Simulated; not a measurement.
**AlAs: response to strain**

Aim: deform AlAs (equal xy, yz and zx engineering shear strains of -1 %) and compute stress, forces and field gradients with LAPW, PAW and all-electron datasets made for the crystal.

Method: DFT PBEsol, scalar-relativistic.

### Step 1. The system as given

It takes space group F-43m (No. 216, cubic). Conventional cell: a = 5.661 Å, b = 5.661 Å, c = 5.661 Å, α = 90.00°, β = 90.00°, γ = 90.00°. Al (site symmetry -43m) is surrounded by 4 As at 2.45 Å. As (site symmetry -43m) is surrounded by 4 Al at 2.45 Å.

Structure file:

```
Al As
1.0
     0.00000    2.83040    2.83040
     2.83040    0.00000    2.83040
     2.83040    2.83040    0.00000
Al As
1 1
Direct
  0.00000 0.00000 0.00000
  0.75000 0.75000 0.75000
```

Atoms are numbered in the order of the input: Al1, As2.

### Step 2. After the deformation

Space group F-43m before, R3m after.

### Step 3. Full-potential LAPW

Input file input.yaml:

```yaml
crystal:
  lattice:
    - [-0.028304, 2.816248, 2.816248]
    - [2.816248, -0.028304, 2.816248]
    - [2.816248, 2.816248, -0.028304]
  atoms:
    - { symbol: Al, position: [0.0, 0.0, 0.0] }
    - { symbol: As, position: [0.75, 0.75, 0.75] }
kpoints:
  mp_grid: { grid: [10, 10, 10] }
  band_path:
    path:
      - [0.0, 0.0, 0.0]
      - [0.5, 0.5, 0.5]
      - [0.2525443832, 0.5, 0.7474556168]
      - [-0.2525443832, 0.2525443832, 0.5]
      - [0.0, 0.0, 0.5]
      - [0.0, 0.0, 0.0]
      - [-0.3762721916, 0.0, 0.3762721916]
      - [0.0, 0.3762721916, 0.6237278084]
      - [0.0, 0.5, 0.5]
    npoints: 5
scf:
  occupations: { method: fermi_dirac, width: 0.05 }
hamiltonian:
  xc: pbesol
  pseudopotentials: { kind: all_electron, lapw: { basis_error: 0.0005 } }
output:
  forces: true
  stress: true
  eigenvalues: true
```

Run with:

```console
$ dft run input.yaml --threads 1 --pin off --max-ram 3072MiB --backend cpu --events-out ev --progress --plain --runs-dir out
```

### Step 4. PAW with frozen cores

Input file input.yaml:

```yaml
crystal:
  lattice:
    - [-0.028304, 2.816248, 2.816248]
    - [2.816248, -0.028304, 2.816248]
    - [2.816248, 2.816248, -0.028304]
  atoms:
    - { symbol: Al, position: [0.0, 0.0, 0.0] }
    - { symbol: As, position: [0.75, 0.75, 0.75] }
kpoints:
  mp_grid: { grid: [10, 10, 10] }
scf:
  occupations: { method: fermi_dirac, width: 0.05 }
hamiltonian:
  xc: pbesol
  pseudopotentials: { kind: paw }
output:
  forces: true
  stress: true
  eigenvalues: true
  efg: { contact_densities: true }
```

### Step 5. All-electron PAW on datasets made for the crystal

input.yaml, as its differences from that of step 4:

```diff
@@ -14,3 +14,3 @@
   xc: pbesol
-  pseudopotentials: { kind: paw }
+  pseudopotentials: { kind: all_electron, datasets: crystal }
 output:
```

(Steps that only read results are left out.)

Q: Predict the outcome of this session. Wanted: pressure; largest shear or deviatoric stress.

As calculated:

| quantity | value |
| --- | --- |
| pressure | LAPW 0.55, PAW 0.57, crystal datasets 0.55 GPa |
| largest shear or deviatoric stress (LAPW) | 0.78 GPa |

What this shows: The largest part of the stress beyond the pressure is 0.78 GPa in size; the atoms are carried along and not relaxed. No run of the undeformed cell stands beside it, so the pressure holds what the given cell had before the change. PAW: stress within 0.02 GPa of LAPW, forces within 1 meV/Å. Crystal datasets: stress within 0.01 GPa of LAPW, forces within 1 meV/Å.

Time and hardware: 3 timed runs behind this (inputs of 2 atoms) took 7.8 to 48 s of wall time each, on one thread of Arm Neoverse V1. The hosts were shared with other jobs. The program was a development build.
